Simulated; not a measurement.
Ba₂MgGe₂O₇, one structure, two calculations

Cell: a Materials Project structure (computed, not necessarily an observed phase).

Space group P-42_1m (No. 113); a = 8.4078, c = 5.5838 Å.

```csv
site,Wyckoff,site symmetry,x,y,z
Ba,4e,..m,0.3353,0.8353,0.5086
Mg,2a,-4..,0.5000,0.5000,0.0000
Ge,4e,..m,0.1410,0.6410,0.9581
O11,2c,2.mm,0.5000,0.0000,0.1600
O13,4e,..m,0.1385,0.6385,0.2682
O17,8f,1,0.3170,0.5788,0.8149
```

One atom of each set is listed.

First run. The numbers come from a DFT calculation (PBE, plane waves and PAW, scalar-relativistic, 420 eV cutoff, Γ-centred 3×3×4 k-points, Fermi–Dirac smearing 0.02 eV).

```json
{"site": "Ba", "V_zz (10²¹ V/m²)": "-8.07", "η": "0.64"}
{"site": "Mg", "V_zz (10²¹ V/m²)": "1.65", "η": "0.00"}
{"site": "Ge", "V_zz (10²¹ V/m²)": "8.63", "η": "0.59"}
{"site": "O11", "V_zz (10²¹ V/m²)": "9.61", "η": "0.49"}
{"site": "O13", "V_zz (10²¹ V/m²)": "9.71", "η": "0.02"}
{"site": "O17", "V_zz (10²¹ V/m²)": "8.89", "η": "0.10"}
```

Second run. The same atoms and settings, except that the functional is r2SCAN and the cutoff is 500 eV.

(1) What does the second run give?

Results:

(1) 

```json
{"site": "Ba", "V_zz": "-8.45", "η": "0.59", "change of V_zz": "-0.38"}
{"site": "Mg", "V_zz": "1.60", "η": "0.00", "change of V_zz": "-0.05"}
{"site": "Ge", "V_zz": "8.95", "η": "0.60", "change of V_zz": "+0.32"}
{"site": "O11", "V_zz": "9.61", "η": "0.50", "change of V_zz": "0.00"}
{"site": "O13", "V_zz": "9.81", "η": "0.04", "change of V_zz": "+0.10"}
{"site": "O17", "V_zz": "9.03", "η": "0.10", "change of V_zz": "+0.14"}
```

The largest change of V_zz is on Ba, from -8.07 to -8.45. In per cent, |V_zz| changes by +5 on Ba, -3 on Mg, +4 on Ge, 0 to +2 on O (all sites that start above 0.5).

Without spin–orbit coupling (the program notes it for Ba) the gradients can shift by some per cent, and by up to a factor of two, as the program warns.
For the first run: The largest force is 0.5 eV/Å, so the atoms aren't at the calculated equilibrium and relaxing them would move these values.

Of two timed runs behind this (inputs of 24 atoms), the shorter needed 70 s of wall time and the longer 2 min, on one thread of AMD EPYC 7R43 (Zen 3). Launch command: `dft run input.yaml --threads 1 --pin off --max-ram 2560MiB --backend cpu --events-out ev --progress --plain --runs-dir out`. The hosts were shared, and the program was a development build.
